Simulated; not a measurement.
**CdS in 8 trial structures**

CdS was placed in 8 structures, taken from a database of computed structures, borrowed from other compounds or built from prototypes, and relaxed with PBEsol and then r2SCAN+rVV10 in a PAW code, symmetry kept. Energies are static, from a final single point; gaps are the least over its mesh and special points. Computed values for non-magnetic cells; some structures come from databases, others from prototypes and may be hypothetical.

```csv
start,ends in,volume (Å³/atom),"energy, r2SCAN+rVV10 (meV/atom)","gap, r2SCAN+rVV10 (eV)",shaken (PBEsol)
TlCl type (No. 63),Cmcm,21.59,182,0.80,falls 126 meV
rocksalt,Fm-3m,20.00,38,0.73,returns (8 atoms)
zincblende,F-43m,25.04,3,1.52,returns (8 atoms)
4H polytype,P6_3mc,25.04,1,1.56,returns (8 atoms)
h-MgO type,P6_3/mmc,23.84,70,1.44,falls 78 meV
NiAs type,P6_3/mmc,20.31,90,1.29,returns (8 atoms)
wurtzite,P6_3mc,25.05,0,1.61,returns (8 atoms)
database cell F-43m (2 atoms),F-43m,25.04,3,1.52,returns (8 atoms)
```
Energies count from the lowest cell; the last column tells what a randomly displaced small cell does when relaxed without symmetry, which tests only the distortions that fit it.

The two lowest cells, from wurtzite and 4H polytype, differ by 1 meV an atom, too little for a functional to decide. With PBEsol some shaken cells land within 15 meV an atom of the lowest symmetric one. Other structures, not tried here, could lie lower.

The start from database cell F-43m (2 atoms) relaxes into the same structure as zincblende. The falls are PBEsol's, in meV an atom on the shaken cell's own mesh; a cell that falls isn't a minimum, and its place in the table may change once it distorts.

The cells in order of energy (the first three):
- wurtzite: P6_3mc, 25.05 Å³ an atom. Cd has 4 S at 2.53–2.54 Å; S has 4 Cd at 2.53–2.54 Å.
- 4H polytype: P6_3mc, 25.04 Å³ an atom. Around Cd lie 4 S at 2.53–2.54 Å; around Cd lie 4 S at 2.53 Å; around S lie 4 Cd at 2.53–2.54 Å; around S lie 4 Cd at 2.53 Å.
- zincblende: F-43m, 25.04 Å³ an atom. Cd is surrounded by 4 S at 2.53 Å; S is surrounded by 4 Cd at 2.53 Å.

The lowest symmetric cell:
```
Cd S
1.0
     4.14368    0.00000    0.00000
    -2.07184    3.58853    0.00000
     0.00000    0.00000    6.73727
Cd S
2 2
Direct
  0.33333 0.66667 0.99919
  0.66667 0.33333 0.49919
  0.33333 0.66667 0.37581
  0.66667 0.33333 0.87581
```

Spin-orbit coupling is left out.

Wall time of the runs with 2 to 8 atoms in the input: r2SCAN+rVV10 single point (8 runs), 4.6 to 60 s each; r2SCAN+rVV10 relaxation (8 runs), 11 to 85 s each; PBEsol relaxation (16 runs), 2 s to 13 min each. They ran on 2 to 4 threads of various AMD EPYC, Arm Neoverse and Intel Xeon processors. Launch command of the longest: `dft run input.yaml --threads 2 --pin off --max-ram 2211MiB --backend cpu --events-out ev --progress --plain --runs-dir out`. Each time covers all that its run computed. The hosts were shared, so the times are rough. The program was a development build.
